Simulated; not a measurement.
CaRh2O4 — O-17 NMR of the central transition

Cell: a computed structure from the Materials Project (it need not be an observed phase), taken as it stands.

```cif
data_CaRh2O4
_symmetry_space_group_name_H-M 'Pnma'
_symmetry_Int_Tables_number 62
_cell_length_a 9.0374
_cell_length_b 3.1228
_cell_length_c 10.7877
_cell_angle_alpha 90.000
_cell_angle_beta 90.000
_cell_angle_gamma 90.000
loop_
_atom_site_label
_atom_site_type_symbol
_atom_site_symmetry_multiplicity
_atom_site_Wyckoff_symbol
_atom_site_fract_x
_atom_site_fract_y
_atom_site_fract_z
Ca Ca 4 c 0.7654 0.7500 0.6612
Rh5 Rh 4 c 0.5913 0.2500 0.9019
Rh9 Rh 4 c 0.9471 0.7500 0.8839
O13 O 4 c 0.5878 0.2500 0.5732
O17 O 4 c 0.9598 0.2500 0.2889
O21 O 4 c 0.8820 0.2500 0.5274
O25 O 4 c 0.6928 0.7500 0.3326
```

One atom of each set is listed.

Level of theory: DFT, PBE, plane waves and PAW, scalar-relativistic, 420 eV cutoff, Γ-centred 3×8×3 k-points, Fermi–Dirac smearing 0.02 eV.

O-17 has I = 5/2 and Q = -25.58 mb (Pyykkö 2018); at 14.1 T its Larmor frequency is ν₀ = 81.4 MHz. Only the quadrupole interaction is simulated: positions count from each site's isotropic chemical shift, and J coupling is left out, as are shift anisotropy and dipolar coupling, which fast spinning averages.

Task: Simulate the second-order pattern (fast magic-angle spinning, Gaussian broadening 0.4 kHz) of site O17 (3 Rh at 2.03–2.05 Å; also 2 Ca at 2.46–2.54 Å).

Result: The calculation gives C_Q = 7.95 MHz and η = 0.28, so ν_Q = 1.19 MHz and the centre of gravity lies at -58.7 ppm (-4.78 kHz).

```
offset (kHz)  height
      -12.34       0
      -11.94       2
      -11.55       7
      -11.16       8
      -10.77       8
      -10.38       9
       -9.98       9
       -9.59       9
       -9.20      10
       -8.81      10
       -8.41      23
       -8.02      42
       -7.63      49
       -7.24      60
       -6.85      91
       -6.45      90
       -6.06      71
       -5.67      65
       -5.28      62
       -4.89      61
       -4.49      62
       -4.10      64
       -3.71      69
       -3.32      78
       -2.93     100
       -2.53      98
       -2.14      76
       -1.75      65
       -1.36      58
       -0.96      39
       -0.57       5
       -0.18       0
```

At O17 V_zz stands upright on the plane through its three neighbours (within 5°).

At this cell the principal stresses reach 5 GPa in size with PBE, which can matter for small gradients. Without spin–orbit coupling (the program notes it for Rh) the gradients can shift by some per cent, and by up to a factor of two, as the program warns.

The run behind this (28 atoms in its input) needed 1.9 min of wall time on one thread of Arm Neoverse V1, with a peak memory of 1 GiB. Launch command: `dft run input.yaml --threads 1 --pin off --max-ram 3072MiB --backend cpu --events-out ev --progress --plain --runs-dir out`. The host was shared, and the program was a development build.
